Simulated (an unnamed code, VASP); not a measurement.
**BeH2O2 (Behoite): VASP beside the unnamed code**

```xyz
20
Lattice="4.5328 0.0000 0.0000 0.0000 4.6252 0.0000 0.0000 0.0000 7.0379" Properties=species:S:1:pos:R:3 pbc="T T T"
Be    0.1378    3.2714    4.4050
Be    2.1286    1.3538    0.8861
Be    2.4042    3.6664    2.6329
Be    4.3950    0.9588    6.1518
H     1.2175    0.4431    3.9250
H     1.0489    4.1821    0.4061
H     3.4839    1.8695    3.1129
H     3.3153    2.7557    6.6318
H     1.6005    2.0221    5.4825
H     0.6659    2.6031    1.9636
H     3.8669    0.2905    1.5554
H     2.9323    4.3347    5.0743
O     0.8680    0.4898    0.2998
O     1.3984    4.1354    3.8188
O     3.1344    1.8228    6.7381
O     3.6648    2.8024    3.2191
O     0.7121    1.9509    5.1489
O     1.5543    2.6743    1.6300
O     2.9785    0.3617    1.8890
O     3.8207    4.2635    5.4079
```

Alike in both runs: task electric field gradients; functional PBE; k mesh 5 × 5 × 3; occupations fermi-dirac, width 0.02 eV; no spin polarisation.

```csv
,VASP,unnamed code
version,VASP 6.6.1,unnamed code
potentials or method,"VASP PAW PBE potentials, release 64 (Be, H, O)","plane-wave PAW, scalar-relativistic"
plane-wave cutoff (eV),520,420
valence electrons in the cell,64,64
```

|  | VASP | unnamed code | unnamed code less VASP |
| --- | --- | --- | --- |
| gap on the k mesh at the Fermi level (eV) | 5.49 | 5.51 | +0.016 |
| pressure (GPa) | 6.1 | 5.9 | -0.22 |
| largest component of the traceless stress (GPa) | 2.97 | 2.60 | -0.377 |
| rms of the force components (eV/Å) | 0.653 | 0.588 | -0.0642 |
| Vzz of the field gradient on the site that differs most (V/Å²) | 106.9 | 108.7 | +1.82 |

Atom by atom the forces differ by 0.065 eV/Å (rms over components).

Caveats: an odd mesh through Γ misses points on the zone boundary, where band edges often lie; forces of over 1 eV/Å show positions far from the minimum, so gaps and moduli don't describe the material at rest.

How long it took:

|  | VASP | unnamed code |
| --- | --- | --- |
| wall time | not given | 12 s |
| run on | 1 core | 1 thread |
| processor | Intel Xeon Platinum 8259CL (Skylake/Cascade Lake) | Intel Xeon Platinum 8488C (Sapphire Rapids) |
| launch command | `mpirun -np 1 vasp_std > vasp.out` | `dft run input.yaml --threads 1 --pin off --max-ram 2560MiB --backend cpu --events-out ev --progress --plain --runs-dir out` |

Each run was timed once on a shared host, so it is rough. A run may also have computed things that aren't shown. The unnamed code was a development build. These times show the scale of the cost.
